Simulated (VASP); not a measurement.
Set up this calculation in VASP 6.6.1, as the native input.

- Task: single point
- Functional: PBE
- Potentials or basis: VASP PAW PBE potentials, release 64 (Ag_GW, Br_GW)
- Cutoff: 450 eV
- k mesh: 3 × 3 × 3
- Occupations: gaussian, width 0.02 eV
- Spin: no spin polarisation
- Further INCAR settings: ALGO = Normal; EDIFF = 1e-06

The structure of AgBr lies in POSCAR:

```
AgBr
1.0
    3.6040670000      0.0000000000      0.0000000000
    0.0000000000      3.6040670000      0.0000000000
    0.0000000000      0.0000000000      3.6040670000
Ag Br
1 1
Direct
    0.0000000000      0.0000000000      0.0000000000
    0.5000000000      0.5000000000      0.5000000000
```

Measurements of this composition are mostly on another form, of space group No. 225.

These files were run (other wordings do the same):

INCAR

```
ALGO = Normal
EDIFF = 1E-6
ENCUT = 450
GGA = PE
ISIF = 2
ISMEAR = 0
LASPH = True
LCHARG = True
LELF = True
LREAL = False
LVHAR = True
LWAVE = False
NELM = 100
PREC = Accurate
SIGMA = 0.02
```

KPOINTS

```
k-points
0
Gamma
  3 3 3
```

Potentials or basis: VASP PAW PBE potentials, release 64 (Ag_GW, Br_GW).

Launch:

```sh
$ cat potpaw_PBE.64/Ag_GW/POTCAR potpaw_PBE.64/Br_GW/POTCAR > POTCAR
$ mpirun -np 1 vasp_std > vasp.out
```

It gave:

| Property | Result |
| --- | --- |
| Pressure | 0.4 GPa |
| Band gap on the k mesh | 0.33 eV, indirect (least direct gap 1.32 eV) |

Caveat: the k mesh is coarse (spacing up to 0.58 Å⁻¹), so the values aren't converged; an odd mesh through Γ misses points on the zone boundary, where band edges often lie.

It took 17 s on 1 thread of Intel(R) Xeon(R) Platinum 8259CL CPU @ 2.50GHz (Skylake/Cascade Lake), with other jobs on the host, peak memory 0.16 GiB.
